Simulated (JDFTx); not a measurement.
Crystal: BaBrF.

```xyz
6
Lattice="4.5080 0.0000 0.0000 0.0000 4.5080 0.0000 0.0000 0.0000 7.4410" Properties=species:S:1:pos:R:3 pbc="T T T"
Ba    0.0000    2.2540    6.0190
Ba    2.2540    0.0000    1.4220
Br    0.0000    2.2540    2.6066
Br    2.2540    0.0000    4.8344
F     2.2540    2.2540    0.0000
F     0.0000    0.0000    0.0000
```

```yaml
Program: JDFTx 1.7.0 (patched build)
Task: relaxation of cell and atoms
Functional: LDA
Potentials_or_basis: PseudoDojo-SR-LDA-0.4.1-standard with smoothed tails
Cutoff: 1143 eV
Density_cutoff: 9143 eV
k_mesh: 3 × 3 × 2
Occupations: fermi-dirac, width 0.05 eV
Spin: no spin polarisation
```

At the start: pressure -3.1 GPa; volume 25.20 Å³/atom.

Question: Where does the relaxation end?

Answer: Over 9 steps the energy falls by 16.9 meV/atom and the volume is 23.53 Å³/atom (-6.6 %); space group P4/nmm (No. 129, to 0.05 Å).

Step by step:
```csv
step,energy change (eV),largest force (eV/Å),pressure (GPa),volume (Å³)
1,0.0000,0.1656,-3.09,151.22
2,-0.0273,0.1004,-2.67,149.78
3,-0.0919,0.1507,-0.63,143.63
4,-0.0999,0.0814,0.19,140.98
5,-0.1010,0.0172,0.14,140.79
6,-0.1012,0.0109,0.03,141.09
7,-0.1012,0.0025,0.01,141.19
8,-0.1012,0.0006,0.00,141.21
9,-0.1012,0.0004,0.00,141.21
```

Final structure:
```yaml
crystal:
  lattice:
    - [4.40787, 0.00000, 0.00000]
    - [0.00000, 4.40787, 0.00000]
    - [0.00000, 0.00000, 7.26772]
  atoms:
    - { symbol: Ba, position: [0.00000, 0.50000, 0.80764] }
    - { symbol: Ba, position: [0.50000, 0.00000, 0.19236] }
    - { symbol: Br, position: [0.00000, 0.50000, 0.35109] }
    - { symbol: Br, position: [0.50000, 0.00000, 0.64891] }
    - { symbol: F, position: [0.50000, 0.50000, 0.00000] }
    - { symbol: F, position: [0.00000, 0.00000, 0.00000] }
```

Caveat: the k mesh is coarse (spacing up to 0.46 Å⁻¹), so the values aren't converged; this release of the barium file is off; the plane waves are those of the starting cell, so after so large a change of volume the result is rough.

The LDA cell relaxation behind this (6 atoms in its input) took 7.2 min of wall time on 2 threads of Arm Neoverse V1. Launch command: `jdftx -c 2 -i BaBrF.in -o BaBrF.out`. The host was shared with other jobs.
